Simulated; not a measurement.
# TaRu: properties at the relaxed cell

The task here is to estimate one member of a computed series from the others.

Method: DFT PBEsol, scalar-relativistic, plane waves, PAW.

1 further run of the same task is left out (set aside as unsound or not needed).

## Starting point

It takes space group P4/mmm (No. 123, tetragonal). The conventional cell has a = 3.023 Å, b = 3.023 Å, c = 3.387 Å, α = 90.00°, β = 90.00°, γ = 90.00°. Ta (site symmetry 4/mmm) has 8 Ru at 2.73 Å and 4 Ta at 3.02 Å as nearest neighbours. Ru (site symmetry 4/mmm) has 8 Ta at 2.73 Å and 4 Ru at 3.02 Å as nearest neighbours.

Structure file:

```xyz
2
Lattice="3.0235 0.0000 0.0000 0.0000 3.0235 0.0000 0.0000 0.0000 3.3872" Properties=species:S:1:pos:R:3 pbc="T T T"
Ta    1.5117    1.5117    1.6936
Ru    0.0000    0.0000    0.0000
```

It is the result of an earlier relaxation at this level (volume 15.48 Å³/atom; gap on the mesh: none (metal)).

The first run:

input.yaml reads:

```yaml
crystal:
  lattice:
    - [3.0234565505, 0.0, 0.0]
    - [0.0, 3.0234565505, 0.0]
    - [0.0, 0.0, 3.3872292745]
  atoms:
    - { symbol: Ta, position: [0.5, 0.5, 0.5] }
    - { symbol: Ru, position: [0.0, 0.0, 0.0] }
basis:
  ecutwfc: 420
kpoints:
  mp_grid: { grid: [14, 14, 12] }
  band_path:
    path:
      - [[0.0, 0.0, 0.0], [0.0, 0.5, 0.0], [0.5, 0.5, 0.0], [0.0, 0.0, 0.0], [0.0, 0.0, 0.5], [0.0, 0.5, 0.5], [0.5, 0.5, 0.5], [0.0, 0.0, 0.5]]
      - [[0.0, 0.5, 0.0], [0.0, 0.5, 0.5]]
      - [[0.5, 0.5, 0.0], [0.5, 0.5, 0.5]]
    npoints: 14
hamiltonian:
  xc: pbesol
scf:
  occupations: { method: gaussian, width: 0.1 }
  n_extra_bands: 6
output:
  forces: true
  stress: true
  eigenvalues: true
  populations: true
  dos: { projected: true, de: 0.02, nscf_kmesh: { grid: [21, 21, 18] } }
  bader: true
  write_density: true
  write_potential: true
  elf: true
  volumetric_format: npy
```

The run is started by

```console
$ dft run input.yaml --threads 1 --pin off --max-ram 2560MiB --backend cpu --events-out ev --progress --plain --runs-dir out
```

Steps of the session up to this table: Static run: bands, density of states and charges; Back to the database's cell; Point at V/V0 = 0.97; Point at V/V0 = 1.03; The cell scaled to 0.94 of its volume; The cell scaled to 1.06 of its volume; The cell scaled to 0.91 of its volume; The cell scaled to 1.10 of its volume; Volume × 0.88.

One of the session's tables, all rows but one given; the rest of the session is left out.

It belongs to the step «Equation of state». 

```
volume (Å³/atom)  energy above the lowest point (meV/atom)  pressure (GPa)
          13.624                                     238.9           46.11
          14.088                                     126.6           31.70
          14.553                                      53.0           19.40
          15.017                                      12.5            8.93
          15.482                                       0.0            0.01
          15.946                                         ?               ?
          16.411                                      43.2          -14.06
          17.030                                     112.0          -21.22
```

**Question.** Estimate the row for volume (Å³/atom) = 15.946.

Worked estimate for «energy above the lowest point (meV/atom)». A straight line through the neighbours (15.482, 0.0) and (16.411, 43.2) gives 0.0 + (43.2 − 0.0) × (15.946 − 15.482) / (16.411 − 15.482) = 21.6; a parabola fitted to 4 rows on both sides gives 11.8.

The run gave: energy above the lowest point (meV/atom): 11.4; pressure (GPa): -7.58. In «energy above the lowest point (meV/atom)» the line misses by +10.2 and the parabola by +0.4.

Wall time of the runs with 2 atoms in the input, where recorded: PBEsol fixed-volume relaxation (7 runs), 15 to 33 s each; PBEsol single point (2 runs), 14 to 42 s each; PBEsol cell relaxation, 78 s. They ran on one thread of various Arm Neoverse and Intel Xeon processors. This isn't a like-for-like benchmark. The hosts were shared with other jobs. The program was a development build.
